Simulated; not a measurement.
## Sr₂ZnN₂: levels along high-symmetry lines

```
CELL_PARAMETERS angstrom
-1.92840 1.92840 6.46750
1.92840 -1.92840 6.46750
1.92840 1.92840 -6.46750
ATOMIC_POSITIONS crystal
Sr 0.34090 0.34090 0.00000
Sr 0.65910 0.65910 0.00000
Zn 0.00000 0.00000 0.00000
N 0.14490 0.14490 0.00000
N 0.85510 0.85510 0.00000
```

Atom numbers follow the list: Sr1, Sr2, Zn3, N4, N5.

The cell is COD entry 1005019, as deposited and not checked against the literature; nothing was relaxed.

Level of theory: DFT, PBE, all-electron LAPW, scalar-relativistic.

Settings: a Γ-centred 7×7×9 k mesh, Fermi–Dirac smearing of 0.01 eV, basis error target 0.5 meV/atom, no spin polarisation; this mesh doesn't keep the crystal's whole symmetry, which leaves small spurious terms.

Points in fractions of the reciprocal vectors of this cell: Γ (0, 0, 0), X (0, 0, 0.5), P (0.25, 0.25, 0.25), N (0, 0.5, 0), M (0.5, 0.5, -0.5), S (0.272, 0.728, -0.272), S0 (-0.272, 0.272, 0.272). The path joins them by straight lines in the order Γ–X–P–N–Γ–M–S–S0–Γ; legs that retrace an earlier one aren't tabulated. Energies are in eV from the top of the valence band.

(1) Metal or insulator at this level of theory?

(2) Tabulate bands 43 to 48, counted from the lowest band of the run, along the path.

Results:

(1) An insulator or semiconductor: gap 0.71 eV, direct at Γ.

(2) 
```
k (1/Å)  point  band 43  band 44  band 45  band 46  band 47  band 48
   0.00      Γ    -0.67     0.00     0.00     0.71     2.25     3.61
   0.29           -0.91    -0.59    -0.26     1.02     3.02     3.93
   0.58           -1.31    -1.11    -0.53     1.19     3.46     3.85
   0.86           -1.59    -0.80    -0.60     1.19     2.89     3.28
   1.15      X    -1.53    -0.60    -0.43     0.96     2.70     3.17
   1.21           -1.54    -0.59    -0.44     1.00     2.49     3.28
   1.27           -1.56    -0.58    -0.47     1.13     2.16     3.36
   1.33           -1.58    -0.57    -0.51     1.32     1.85     3.45
   1.39      P    -1.61    -0.54    -0.54     1.56     1.56     3.49
   1.60           -1.49    -0.72    -0.59     1.51     1.80     3.52
   1.80           -1.40    -1.15    -0.71     1.35     2.46     3.85
   2.01           -1.60    -1.41    -0.85     1.17     3.11     4.55
   2.21      N    -1.75    -1.45    -0.90     1.10     3.30     5.12
   2.42           -1.56    -1.36    -0.79     1.22     3.24     4.61
   2.63           -1.10    -1.03    -0.48     1.29     3.41     3.59
   2.85           -0.81    -0.36    -0.15     1.00     2.65     3.76
   3.06      Γ    -0.67     0.00     0.00     0.71     2.25     3.61
   3.18           -0.65     0.00     0.00     0.95     2.21     3.69
   3.30           -0.61     0.00     0.00     1.54     2.14     3.87
   3.42           -0.57     0.00     0.00     2.08     2.19     3.87
   3.55      M    -0.55     0.00     0.00     2.05     2.54     3.75
   3.73           -0.67    -0.29    -0.14     2.36     2.52     3.54
   3.92           -0.95    -0.83    -0.45     2.03     3.16     3.51
   4.10           -1.26    -1.24    -0.74     1.46     3.40     4.34
   4.29      S    -1.48    -1.43    -0.89     1.09     3.42     4.91
   4.41           -1.57    -1.45    -0.90     1.08     3.35     5.00
   4.54           -1.75    -1.45    -0.90     1.10     3.30     5.12
   4.67           -1.57    -1.45    -0.90     1.08     3.35     5.00
   4.79     S0    -1.48    -1.43    -0.89     1.09     3.42     4.91
   5.02           -1.51    -1.42    -0.83     1.05     3.34     4.79
   5.24           -1.17    -1.13    -0.54     1.15     3.46     3.81
   5.46           -0.83    -0.42    -0.17     0.97     2.73     3.76
   5.68      Γ    -0.67     0.00     0.00     0.71     2.25     3.61
```

Time and hardware: the run behind this (5 atoms in its input) took 5.4 min of wall time on 2 threads (processor not recorded). The program was a development build.
